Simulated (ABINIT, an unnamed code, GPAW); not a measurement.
## TePt: programs and potentials compared

```
CELL_PARAMETERS angstrom
4.26288 0.00000 0.00000
-2.13144 3.69176 0.00000
0.00000 0.00000 5.66177
ATOMIC_POSITIONS crystal
Pt 0.99496 0.98831 0.00616
Pt 0.99613 0.00148 0.49847
Te 0.33465 0.66674 0.24536
Te 0.66461 0.33698 0.75650
```

The cell comes from a database or a generator and needn't be the stable form of this composition.

Atoms were shifted at random by some hundredths of an Å from the given cell, which wasn't relaxed again for these runs.

Alike in all runs: task single point; functional PBEsol; k mesh 7 × 7 × 5; occupations fermi-dirac, width 0.05 eV; no spin polarisation; no spin-orbit coupling. Pressure is positive in compression and, in plane waves, holds the error of the finite cutoff.

```csv
program and potentials,plane-wave cutoff (eV),notes,pressure (GPa),largest force (eV/Å)
"GPAW, PAW data sets generated for this functional",600,11 valence electrons an atom on average,-5.41,0.330
"unnamed code, all-electron LAPW, scalar-relativistic",-,-,-4.78,0.336
"ABINIT, PseudoDojo NC SR PBEsol v0.4.1 standard",1143,17 valence electrons an atom on average,-4.46,0.340
```

Force on atom 1 (Pt), eV/Å:

```
                           program and potentials       x      y       z
GPAW, PAW data sets generated for this functional   0.001  0.113  -0.310
  unnamed, all-electron LAPW, scalar-relativistic   0.000  0.121  -0.313
  ABINIT, PseudoDojo NC SR PBEsol v0.4.1 standard  -0.001  0.130  -0.314
```

The pressure spans -5.41 (GPAW, PAW data sets generated for this functional) to -4.46 GPa (ABINIT, PseudoDojo NC SR PBEsol v0.4.1 standard), with all-electron results at -4.78.

The functional is the same throughout but for its coding, so the spread measures potentials, basis and numerics; runs on potential files found faulty are left out.

Wall-clock times with 4 atoms in the input: PBEsol single point in the unnamed code, 3.9 min on 2 threads of Arm Neoverse V1. The hosts were shared, and the unnamed code was a development build.
